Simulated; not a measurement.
# PbO (Litharge): the effect of target pressure

Crystal: PbO (Litharge).

```
Pb O
1.0
     3.99000    0.00000    0.00000
     0.00000    3.99000    0.00000
     0.00000    0.00000    5.01000
Pb O
2 2
Direct
  0.50000 0.00000 0.76000
  0.00000 0.50000 0.24000
  0.50000 0.50000 0.00000
  0.00000 0.00000 0.00000
```

Alike in all runs:

| Item | Value |
| --- | --- |
| Program | unnamed code |
| Task | relaxation of cell and atoms |
| Functional | r2SCAN |
| Potentials or basis | built-in PAW |
| Cutoff | 500 eV (not typed: the program's choice for these potentials) |
| k mesh | 7 × 7 × 6 |
| Occupations | fermi-dirac, width 0.05 eV |
| Spin | no spin polarisation |

Each run relaxes the cell or the atoms first.

```tsv
target pressure	relaxed volume (Å³/atom)	gap on the mesh (eV)
0 GPa	?	?
2 GPa	19.32	1.69
5 GPa	17.93	1.48
10 GPa	16.59	1.37
20 GPa	15.02	1.30
30 GPa	14.03	1.07
```

**Question.** What does the run with target pressure 0 GPa give?

**Answer.** Relaxed volume 21.16 Å³/atom; gap on the mesh 2.06 eV.

Worked out: In Murnaghan's law V^(-B') rises as a straight line in P. The other rows fit best with B' = 5.3, V0 = 20.81 Å³/atom and B0 = 23 GPa, which gives 20.81 Å³/atom at 0 GPa, against the run's 21.16. A parabola through the other rows of the gap on the mesh, of slope -0.0288 eV per GPa there, extrapolates to 1.68 eV, against the run's 2.06.

Caveats: odd divisions of the mesh miss points on the zone boundary, where band edges often lie, so the gap on the mesh can be too wide; the plane-wave basis is chosen anew once the cell has moved, so the energies of steps on either side of that aren't comparable; spin-orbit coupling is left out, which as a rule narrows the gap of such compounds by several tenths of an eV; the PAW data sets come from PBE, with cores solved anew for the run's functional, which leaves a small shift of forces and pressure; the volume moved by over 15 % (some runs).

A k mesh can miss the band edges.

Timing: 6 timed runs behind this (r2SCAN cell relaxation; inputs of 4 atoms) took 65 s to 2.1 min of wall time each (median 85 s), on 2 threads of Arm Neoverse N1. Launch command: `dft run input.yaml --threads 2 --pin off --max-ram 5632MiB --backend cpu --events-out ev --progress --plain --runs-dir out`. The hosts were shared, so the times are rough. The program was a development build.
